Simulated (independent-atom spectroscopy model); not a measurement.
Line intensities are computed for a thin foil, without absorption or detector efficiency. Only a fixed set of main lines is modelled (Kα, Kβ; from Sc Lℓ, Lη, Lα, Lβ1-4,6,15, Lγ1-3; from Gd Mα and Mβ, which are rough), and Siegbahn partners within 80 eV are merged at their weighted mean. Lines under 0.5 % are left out. Conditions: 200 keV beam, spectrum up to 40 keV.

Q: Which composition gives this spectrum?

```tsv
energy (keV)	relative intensity
1.482	2.2
1.542	0.83
1.694	54.8
1.752	23.5
1.823	3.2
2.622	100.0
2.767	1.0
2.816	8.1
3.133	26.7
3.317	10.3
3.389	2.6
3.528	2.7
3.718	1.1
13.375	33.9
14.958	5.3
15.185	0.60
22.984	3.0
23.174	5.6
26.083	1.5
```

In this model the signal per atom, relative to the largest, is 1.00 for the peak at 1.694, 0.913 for the peak at 2.622, 0.975 for the peak at 3.133.

A. Rb₄CdCl₆
B. Rb₂CdCl₄
C. RbCdCl₃
D. Rb₂CdCl₂

A: B. Assignments: 1.482 Rb Lℓ, 1.542 Rb Lη, 1.694 Rb Lα1,2, 1.752 Rb Lβ1, 1.823 Rb Lβ3,4, 2.622 Cl Kα1,2, 2.767 Cd Lℓ, 2.816 Cl Kβ1,3, 3.133 Cd Lα1,2, 3.317 Cd Lβ1, 3.389 Cd Lβ3,4, 3.528 Cd Lβ2,15, 3.718 Cd Lγ1, 13.375 Rb Kα1,2, 14.958 Rb Kβ1,3, 15.185 Rb Kβ2, 22.984 Cd Kα2, 23.174 Cd Kα1, 26.083 Cd Kβ1,3. Intensity over signal per atom gives Rb 54.8/1.00 ≈ 55, Cl 100.0/0.913 ≈ 110, Cd 26.7/0.975 ≈ 27, in the ratio 2 : 4 : 1.
